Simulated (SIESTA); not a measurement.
# ZrO2 in SIESTA: the effect of dispersion

Crystal: ZrO2.

```
Zr O
1.0
     7.66609    0.00000    0.00000
     0.00000    3.44779    0.00000
     0.00000    0.00000    5.42584
Zr O
4 8
Direct
  0.16957 0.75000 0.85605
  0.66957 0.75000 0.64395
  0.33043 0.25000 0.35605
  0.83043 0.25000 0.14395
  0.89002 0.75000 0.89155
  0.64336 0.25000 0.86905
  0.14336 0.25000 0.63095
  0.39002 0.75000 0.60845
  0.60998 0.25000 0.39155
  0.85664 0.75000 0.36905
  0.35664 0.75000 0.13095
  0.10998 0.25000 0.10845
```

Measurements of this composition are mostly on another form, of space group No. 14.

Alike in all runs:

```yaml
Program: SIESTA 5.4.2
Task: single point
Functional: PBE
Potentials_or_basis: PseudoDojo 0.4 standard (PBE files)
Basis: DZP (energy shift 0.003 Ry; two zetas on semicore shells)
Grid_cutoff: 800 Ry
Energy_shift: 0.003 Ry
k_mesh: 4 × 8 × 5
Occupations: fermi-dirac, width 0.05 eV
Spin: no spin polarisation
```

Q: One run gave: largest force 0.47 eV/Å. Which dispersion did it use?
A. none
B. D4
C. D3
D. D3(BJ)

A: B.

| dispersion | largest force (eV/Å) |
| --- | --- |
| none | 0.51 |
| D3 | 0.52 |
| D3(BJ) | 0.52 |
| D4 | 0.47 |

Wall times with 12 atoms in the input: PBE single point, 5.1 min; PBE+D3(BJ) single point, 5.1 min; PBE+D4 single point, 5.1 min; PBE+D3 single point, 5.1 min. They ran on one thread of Arm Neoverse V1. This isn't a like-for-like benchmark. The hosts were shared with other jobs.
